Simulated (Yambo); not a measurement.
**GaP: optical spectrum with PBE**

The system is GaP.

```xyz
4
Lattice="3.8417 0.0000 0.0000 -1.9209 3.3270 0.0000 0.0000 0.0000 6.3329" Properties=species:S:1:pos:R:3 pbc="T T T"
Ga    0.0000    2.2180    0.0003
Ga    1.9209    1.1090    3.1668
P     0.0000    2.2180    2.3682
P     1.9209    1.1090    5.5346
```

Measurements of this composition are mostly on another form, of space group No. 216.

```
Program                             : Yambo 5.3.0
Task                                : optical spectrum
Functional                          : PBE
Potentials or basis                 : SG15 PBE 1.2
Cutoff                              : 952 eV
Density cutoff                      : 3810 eV
k mesh                              : 6 × 6 × 4
Occupations                         : fixed
Spin                                : no spin polarisation
Direction of the field or of q to 0 : x + y + z
Broadening                          : 0.05 eV
Kernel                              : long-range correction
Top of the energy range             : 20 eV
Energy points                       : 200
Strength of the long-range kernel   : -0.5
Correction of the levels            : none
Bands in the response               : 38
Cutoff of the response matrix       : 2 Ry
```

```json
{
  "Band gap on the k mesh, mean-field level": "1.37 eV, direct",
  "Electronic dielectric constant along the field": "17.47",
  "Electronic dielectric constant along the field, independent particles": "11.81"
}
```

Dielectric function (along the field direction of the input):
| energy (eV) | real part | imaginary part |
| --- | --- | --- |
| 0.30 | 17.65 | 0.35 |
| 1.31 | 22.50 | 0.84 |
| 2.31 | 34.55 | 5.09 |
| 3.32 | -0.08 | 25.60 |
| 4.42 | -13.53 | 8.70 |
| 5.43 | -4.19 | 4.19 |
| 6.43 | -2.80 | 4.35 |
| 7.54 | -3.83 | 2.67 |
| 8.54 | -3.01 | 1.14 |
| 9.55 | -1.88 | 1.18 |
| 10.65 | -0.46 | 1.32 |
| 11.66 | -0.84 | 0.64 |
| 12.66 | -0.66 | 0.54 |
| 13.77 | -0.37 | 0.38 |
| 14.77 | -0.14 | 0.39 |
| 15.78 | -0.12 | 0.23 |
| 16.88 | 0.20 | 0.32 |
| 17.89 | 0.30 | 0.31 |
| 18.89 | 0.43 | 0.37 |
| 20.00 | 0.35 | 0.45 |

Wall time 2 min on 1 thread of Arm Neoverse V1, on a shared host.

Caveat: the long-range kernel's strength is typed, not fitted to the crystal's screening; spectra need much finer meshes, so this one isn't converged; independent-particle spectra lack excitons. A k mesh can miss the band edges.
